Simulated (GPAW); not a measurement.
# TiRh (Pm-3m) in GPAW: single point with PBE

Aim: the single point of TiRh with PBE.

Everything below comes from runs of GPAW 26.7.0. Logs are shortened: lines on timing, memory, paths and dates and some standing lists are left out, and cuts for length are marked. The log counts tension as positive stress, the text compression.

### Step 1. Starting point

The structure is cubic, space group Pm-3m (No. 221). The conventional cell has a = 3.115 Å, b = 3.115 Å, c = 3.115 Å, α = 90.00°, β = 90.00°, γ = 90.00°. Around Rh (site symmetry m-3m) lie 8 Ti at 2.70 Å. Ti (site symmetry m-3m) has 8 Rh at 2.70 Å as nearest neighbours.

The cell comes from a database or a generator and needn't be the stable form of this composition.

### Step 2. Single point, PBE

Input file TiRh.xyz:

```xyz
2
Lattice="3.1152020000 0.0000000000 0.0000000000 0.0000000000 3.1152020000 0.0000000000 0.0000000000 0.0000000000 3.1152020000" Properties=species:S:1:pos:R:3 pbc="T T T"
Rh     0.0000000000      0.0000000000      0.0000000000
Ti     1.5576010000      1.5576010000      1.5576010000
```

Potentials or basis: GPAW PAW data sets (gpaw-data 1.2.1), pw.

Started as:

```sh
$ OMP_NUM_THREADS=1 gpaw run TiRh.xyz -p 'mode=PW(600),xc=PBE,kpts={size:(9,9,9),gamma:True},occupations={name:fermi-dirac,width:0.05},nbands=26,convergence={density:1e-05,energy:1e-05},maxiter=150,txt=gpaw.txt' --properties efs -w gs.gpw
```

The log of the run:

```text
__  _  _
 | _ |_)|_||  |
 |__||  | ||/\| - 26.7.0

Input parameters:
  mode=PW(ecut=600.0),
  convergence={'density': 1e-05, 'energy': 1e-05},
  kpts=MonkhorstPack(size=[9, 9, 9], gamma=True),
  maxiter=150,
  nbands=26,
  occupations=Occupations(name='fermi-dirac', width=0.05),
  xc=XC(name='PBE')

Diagonalizing LCAO Hamiltonian
Converting LCAO to pw mode
   .-------.
  /|       |
 * |       |
 | |  Ti   |
 | .-------.
 |/       /
 Rh------*

Atoms  # Å, Bohr magnetons
|   | symbol |        x |        y |        z |    initial magnetic moments |
|---|--------|----------|----------|----------|-----------------------------|
| 0 |     Rh | 0.000000 | 0.000000 | 0.000000 | ( 0.0000,  0.0000,  0.0000) |
| 1 |     Ti | 1.557601 | 1.557601 | 1.557601 | ( 0.0000,  0.0000,  0.0000) |

Unit cell  # Å
| periodic |        x |        y |        z |  lengths |    angles |
|----------|----------|----------|----------|----------|-----------|
|      yes | 3.115202 | 0.000000 | 0.000000 | 3.115202 | 90.000000 |
|      yes | 0.000000 | 3.115202 | 0.000000 | 3.115202 | 90.000000 |
|      yes | 0.000000 | 0.000000 | 3.115202 | 3.115202 | 90.000000 |

Number of symmetries: 48
Symmetry operations  # r_c * U_cc + t_c -> r_c
|    | kind |            matrix            |
|----|------|------------------------------|
|  0 |  E   |  1, 0, 0,  0, 1, 0,  0, 0, 1 |
|  1 |  σ   |  1, 0, 0,  0, 1, 0,  0, 0,-1 |
|  2 |  σ   |  1, 0, 0,  0, 0, 1,  0, 1, 0 |
|  3 |  C4  |  1, 0, 0,  0, 0, 1,  0,-1, 0 |
|  4 |  C4  |  1, 0, 0,  0, 0,-1,  0, 1, 0 |
|  5 |  σ   |  1, 0, 0,  0, 0,-1,  0,-1, 0 |
|  6 |  σ   |  1, 0, 0,  0,-1, 0,  0, 0, 1 |
|  7 |  C2  |  1, 0, 0,  0,-1, 0,  0, 0,-1 |
|  8 |  σ   |  0, 1, 0,  1, 0, 0,  0, 0, 1 |
|  9 |  C2  |  0, 1, 0,  1, 0, 0,  0, 0,-1 |
| 10 |  C3  |  0, 1, 0,  0, 0, 1,  1, 0, 0 |
| 11 |  S6  |  0, 1, 0,  0, 0, 1, -1, 0, 0 |
| 12 |  S6  |  0, 1, 0,  0, 0,-1,  1, 0, 0 |
| 13 |  C3  |  0, 1, 0,  0, 0,-1, -1, 0, 0 |
| 14 |  C4  |  0, 1, 0, -1, 0, 0,  0, 0, 1 |
| 15 |  S4  |  0, 1, 0, -1, 0, 0,  0, 0,-1 |
| 16 |  C3  |  0, 0, 1,  1, 0, 0,  0, 1, 0 |
| 17 |  S6  |  0, 0, 1,  1, 0, 0,  0,-1, 0 |
| 18 |  σ   |  0, 0, 1,  0, 1, 0,  1, 0, 0 |
| 19 |  C4  |  0, 0, 1,  0, 1, 0, -1, 0, 0 |
| 20 |  C2  |  0, 0, 1,  0,-1, 0,  1, 0, 0 |
| 21 |  S4  |  0, 0, 1,  0,-1, 0, -1, 0, 0 |
| 22 |  S6  |  0, 0, 1, -1, 0, 0,  0, 1, 0 |
| 23 |  C3  |  0, 0, 1, -1, 0, 0,  0,-1, 0 |
| 24 |  S6  |  0, 0,-1,  1, 0, 0,  0, 1, 0 |
| 25 |  C3  |  0, 0,-1,  1, 0, 0,  0,-1, 0 |
| 26 |  C4  |  0, 0,-1,  0, 1, 0,  1, 0, 0 |
| 27 |  σ   |  0, 0,-1,  0, 1, 0, -1, 0, 0 |
| 28 |  S4  |  0, 0,-1,  0,-1, 0,  1, 0, 0 |
| 29 |  C2  |  0, 0,-1,  0,-1, 0, -1, 0, 0 |
| 30 |  C3  |  0, 0,-1, -1, 0, 0,  0, 1, 0 |
| 31 |  S6  |  0, 0,-1, -1, 0, 0,  0,-1, 0 |
| 32 |  C4  |  0,-1, 0,  1, 0, 0,  0, 0, 1 |
| 33 |  S4  |  0,-1, 0,  1, 0, 0,  0, 0,-1 |
| 34 |  S6  |  0,-1, 0,  0, 0, 1,  1, 0, 0 |
| 35 |  C3  |  0,-1, 0,  0, 0, 1, -1, 0, 0 |
| 36 |  C3  |  0,-1, 0,  0, 0,-1,  1, 0, 0 |
| 37 |  S6  |  0,-1, 0,  0, 0,-1, -1, 0, 0 |
| 38 |  σ   |  0,-1, 0, -1, 0, 0,  0, 0, 1 |
| 39 |  C2  |  0,-1, 0, -1, 0, 0,  0, 0,-1 |
| 40 |  σ   | -1, 0, 0,  0, 1, 0,  0, 0, 1 |
| 41 |  C2  | -1, 0, 0,  0, 1, 0,  0, 0,-1 |
| 42 |  C2  | -1, 0, 0,  0, 0, 1,  0, 1, 0 |
| 43 |  S4  | -1, 0, 0,  0, 0, 1,  0,-1, 0 |
| 44 |  S4  | -1, 0, 0,  0, 0,-1,  0, 1, 0 |
| 45 |  C2  | -1, 0, 0,  0, 0,-1,  0,-1, 0 |
| 46 |  C2  | -1, 0, 0,  0,-1, 0,  0, 0, 1 |
| 47 |  i   | -1, 0, 0,  0,-1, 0,  0, 0,-1 |

BZ-sampling:
  Number of BZ points: 729
  Number of IBZ points: 35

  Monkhorst-Pack size: [9, 9, 9]
  Monkhorst-Pack shift: [0, 0, 0]

K-points  # in reciprocal-cell coordinates
|     |                                coordinates |     weight |
|-----|--------------------------------------------|------------|
|   0 | (  0.00000000,   0.00000000,   0.00000000) | 0.00137174 |
|   1 | (  0.11111111,   0.00000000,   0.00000000) | 0.00823045 |
|   2 | (  0.11111111,   0.11111111,   0.00000000) | 0.01646091 |
|   3 | (  0.11111111,   0.11111111,   0.11111111) | 0.01097394 |
|   4 | (  0.22222222,   0.00000000,   0.00000000) | 0.00823045 |
|   5 | (  0.22222222,   0.11111111,   0.00000000) | 0.03292181 |
|   6 | (  0.22222222,   0.11111111,   0.11111111) | 0.03292181 |
|   7 | (  0.22222222,   0.22222222,   0.00000000) | 0.01646091 |
|   8 | (  0.22222222,   0.22222222,   0.11111111) | 0.03292181 |
|   9 | (  0.22222222,   0.22222222,   0.22222222) | 0.01097394 |
| ... |                                            |            |
|  34 | (  0.44444444,   0.44444444,   0.44444444) | 0.01097394 |

Plane wave coefficients: 1021
Cutoff: 600.0 eV

Spin-components: 1 (collinear spins)
Bands:           26
Projectors:      12
Spin-degeneracy: 2
Datatype:        complex128

Parallelization:
  kpt:    1
  domain: 1
  band:   1

Density:
  Valence electrons: 27.0
  Components: 1
  Grid points: [18 18 18]
  Charge: 0.0  # |e|

Potential:
  Grid points: [18 18 18]

species:
  Rh:
    name:    Rhodium
    Z:       45.0
    valence: 15
    core:    30
    charge:  0.0  # [|e|]
    compensation charges:
      type: gauss
      rc: 0.38  # [Å]
      lmax: 2
    cutoffs:
      filter: 2.48  # [Å]
      core: 2.35  # [Å]
    projectors
    | kind |    occ | energy [eV] | rcut [Å] |
    |------|--------|-------------|----------|
    |   5s |  1.000 |      -4.297 |    1.270 |
    |   4p |  6.000 |     -50.429 |    1.381 |
    |   5p |  0.000 |      -0.852 |    1.381 |
    |   4d |  8.000 |      -5.942 |    1.244 |
    |    s |        |      22.915 |    1.270 |
    |    d |        |      21.270 |    1.244 |

    Using partial waves for Rh as LCAO basis

  Ti:
    name:    Titanium
    Z:       22.0
    valence: 12
    core:    10
    charge:  0.0  # [|e|]
    compensation charges:
      type: gauss
      rc: 0.38  # [Å]
      lmax: 2
    cutoffs:
      filter: 2.23  # [Å]
      core: 1.02  # [Å]
    projectors
    | kind |    occ | energy [eV] | rcut [Å] |
    |------|--------|-------------|----------|
    |   3s |  2.000 |     -62.623 |    1.270 |
    |   4s |  2.000 |      -4.466 |    1.270 |
    |   3p |  6.000 |     -38.862 |    1.058 |
    |   4p |  0.000 |      -1.466 |    1.058 |
    |   3d |  2.000 |      -4.258 |    1.058 |
    |    d |        |      22.953 |    1.058 |

    Using partial waves for Ti as LCAO basis

Reference energy: -153358.661282  # eV

eigensolver:
  PPCG
  Converge bands: occupied
  niter=2

density mixing:
  MSR1-Mixer
  Pratt-step length: 0.05
  Maximum mixing coefficient: 0.75
  Old densities: 10
  SVD Regularization: 0.005
  Good broyden scale: 1.0
  Trust region scale: 1.0
  Backstep threshold: 4.0
  History deletion threshold: 6.0
  Fourier metric: weight=20.0, sigma=0.015

occupation numbers:
  Fermi-Dirac:
    width: 0.0500  # eV

poisson solver:
  ecut: 4800.0  # eV

xc functional:
  name: PBE with 2 nearest neighbor stencil

convergence criteria:
- Maximum integral of absolute [dens]ity change: 1e-05 electrons / valence electron
- Maximum [total energy] change in last 3 cyles: 1e-05 eV / valence electron
- Maximum integral of absolute [eigenst]ate change: 4e-08 eV^2 / valence electron
maximum number of iterations: 150

SCF iterations
|iter     | |      energy | eigst |  dens |
|---------|-|-------------|-------|-------|
|iter:   1| |  -16.591943 | +0.13 |       |
|iter:   2| |  -16.157550 | -2.36 | -1.08 |
|iter:   3| |  -15.619811 | -2.16 | -1.17 |
|iter:   4| |  -15.411110 | -2.11 | -1.42 |
|iter:   5| |  -15.410152 | -3.70 | -2.08 |
|iter:   6| |  -15.411502 | -3.14 | -2.24 |
|iter:   7| |  -15.411575 | -5.52 | -3.25 |
|iter:   8| |  -15.411571c| -5.65 | -3.49 |
|iter:   9| |  -15.411569c| -7.47c| -4.23 |
|iter:  10| |  -15.411565c| -7.87c| -4.50 |
|iter:  11| |  -15.411566c| -8.04c| -5.13c|

Converged in 11 steps
Energy contributions relative to reference atoms: (reference = -153358.661282)

Energy contributions:
  Kinetic:           1.704688
  Coulomb:          -5.213962
  Zero:              0.028811
  External:          0.000000
  Xc:              -11.916469
  Entropy:          -0.029268
  Spinorbit:         0.000000
  ----------------------------
  Free energy:     -15.426200
  Extrapolated:    -15.411566

dipole moment: (-9.392051, -9.392051, -9.392051)  # |e|*Ang

Fermi level: 10.768
Eigenvalues  # (at kpt = [0.000, 0.000, 0.000])
| band index |      eig [eV] | occ [0-2] |
|------------|---------------|-----------|
|          0 |       -46.834 |     2.000 |
|        ... |               |           |
|          5 |       -22.985 |     2.000 |
|          6 |       -22.985 |     2.000 |
|          7 |         3.284 |     2.000 |
|          8 |         5.631 |     2.000 |
|          9 |         5.631 |     2.000 |
|         10 |         8.430 |     2.000 |
[... 8 lines left out ...]
|         19 |        19.307 |     0.000 |
|         20 |        19.307 |     0.000 |
|        ... |               |           |
|         25 |        29.390 |     0.000 |

No gap
No difference between direct/indirect transitions

Forces  # eV/Ang
|        x |        y |       z |
|----------|----------|---------|
|  0.00000 | -0.00000 | 0.00000 |  # Rh   0
| -0.00000 |  0.00000 | 0.00000 |  # Ti   1

Stress tensor  # eV/Ang^3
|        x |        y |        z |
|----------|----------|----------|
| 0.001504 | 0.000000 | 0.000000 |
| 0.000000 | 0.001504 | 0.000000 |
| 0.000000 | 0.000000 | 0.001504 |

# Writing to gs.gpw (mode='')
```

Wall time 19 s (1 thread of Arm Neoverse V2, shared host); peak memory 0.16 GiB.

Results:

- Free energy: -15.4262 eV
- Pressure: -0.2 GPa
- Band gap on the k mesh: none (metal or under the smearing width)
